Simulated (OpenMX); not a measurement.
The system is YZn.

```
Y Zn
1.0
     3.56000    0.00000    0.00000
     0.00000    3.56000    0.00000
     0.00000    0.00000    3.56000
Y Zn
1 1
Direct
  0.00000 0.00000 0.00000
  0.50000 0.50000 0.50000
```

- Program: OpenMX 3.8.5
- Task: single point
- Functional: PBE
- Potentials or basis: OpenMX 2013 PBE set, Y8.0-s3p2d2, Zn6.0H-s3p2d2, grid cutoff 500 Ry
- k mesh: 9 × 9 × 9
- Occupations: fermi-dirac, width 0.05 eV
- Spin: no spin polarisation

On this cell: pressure 1.0 GPa; largest force zero by symmetry; band gap on the k mesh none (metal or under the smearing width).

The same run follows on a disturbed copy (atoms moved at random, drawn with an rms of 0.05 Å):

```xyz
2
Lattice="3.5600 0.0000 0.0000 0.0000 3.5600 0.0000 0.0000 0.0000 3.5600" Properties=species:S:1:pos:R:3 pbc="T T T"
Y     0.0047   -0.0343   -0.0232
Zn    1.7289    1.7631    1.7665
```

Q: What does the disturbed cell give?

A: The energy (extrapolated to zero smearing) moves by +1.5 meV/atom; pressure 1.0 GPa; largest force 0.102 eV/Å; band gap on the k mesh none (metal or under the smearing width).

Forces on the atoms (eV/Å):
```
Y   -0.096  0.030  0.017
Zn   0.091 -0.009 -0.004
```

The forces don't sum to zero, so they hold noise of the program's grid.

Caveats: the basis of atomic orbitals isn't converged, which shifts pressures, moduli and gaps.

Cost: of two timed runs behind this (PBE single point; inputs of 2 atoms), the shorter took 89 s of wall time and the longer 1.9 min, on one thread of Arm Neoverse V1 or Arm Neoverse V2. Launch command: `openmx YZn.dat -nt 1 > YZn.std`. The hosts were shared, so the times are rough.
